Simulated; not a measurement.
BP (F-43m): r²SCAN against LDA and PBEsol

```
CELL_PARAMETERS angstrom
0.00000 2.26826 2.26826
2.26826 0.00000 2.26826
2.26826 2.26826 0.00000
ATOMIC_POSITIONS crystal
B 0.00000 0.00000 0.00000
P 0.75000 0.75000 0.75000
```

This cell (11.67 Å³ an atom) was relaxed by PAW under r²SCAN, and each functional gets its own cell relaxed so. Quantity: harmonic phonons by finite displacements (no LO-TO term; negative means unstable), on a 2×2×2 q mesh.

Runs: (1) r²SCAN, all-electron LAPW, scalar-relativistic; k mesh 8×8×8, fixed occupations, basis error target 0.5 meV/atom. (2) LDA, all-electron LAPW, scalar-relativistic; k mesh 8×8×8, fixed occupations, basis error target 0.5 meV/atom. (3) PBEsol, all-electron LAPW, scalar-relativistic; k mesh 8×8×8, fixed occupations, basis error target 1 meV/atom.

Under r²SCAN: highest mode = 819 cm⁻¹, lowest at L = 233 cm⁻¹, lowest at X = 325 cm⁻¹, highest at Γ = 819 cm⁻¹.

Task: Which way does LDA move the volume, and by how much?

Result: a = 4.491 Å, 11.32 Å³ an atom: 3.0 % smaller.

Task: What does LDA give for these quantities?

Result: 

| quantity | r²SCAN | LDA | change |
| --- | --- | --- | --- |
| highest mode | 819 cm⁻¹ | 821 cm⁻¹ | under 1 % |
| lowest at L | 233 cm⁻¹ | 223 cm⁻¹ | -4 % |
| lowest at X | 325 cm⁻¹ | 311 cm⁻¹ | -4 % |
| highest at Γ | 819 cm⁻¹ | 821 cm⁻¹ | under 1 % |

Task: Which way does PBEsol move the volume, and by how much?

Result: a = 4.520 Å, 11.54 Å³ an atom: 1.1 % smaller.

Task: What does PBEsol give for these quantities?

Result: 

```
    quantity    r²SCAN    PBEsol     change
highest mode  819 cm⁻¹  811 cm⁻¹  under 1 %
 lowest at L  233 cm⁻¹  219 cm⁻¹       -6 %
 lowest at X  325 cm⁻¹  306 cm⁻¹       -6 %
highest at Γ  819 cm⁻¹  811 cm⁻¹  under 1 %
```

Wall-clock times, where recorded: PBEsol phonon run, 1.8 min on 2 threads of Arm Neoverse V2; LDA phonon run, 2.3 min on one thread of Intel Xeon 6975P-C (Granite Rapids); r2SCAN phonon run, 3.1 min on 2 threads of Arm Neoverse V1. Launch command of the longest: `dft run input.yaml --threads 2 --pin off --max-ram 5120MiB --backend cpu --events-out ev --progress --plain --runs-dir out`. Each time covers all that its run computed. The hosts were shared, so the times are rough. The program was a development build.
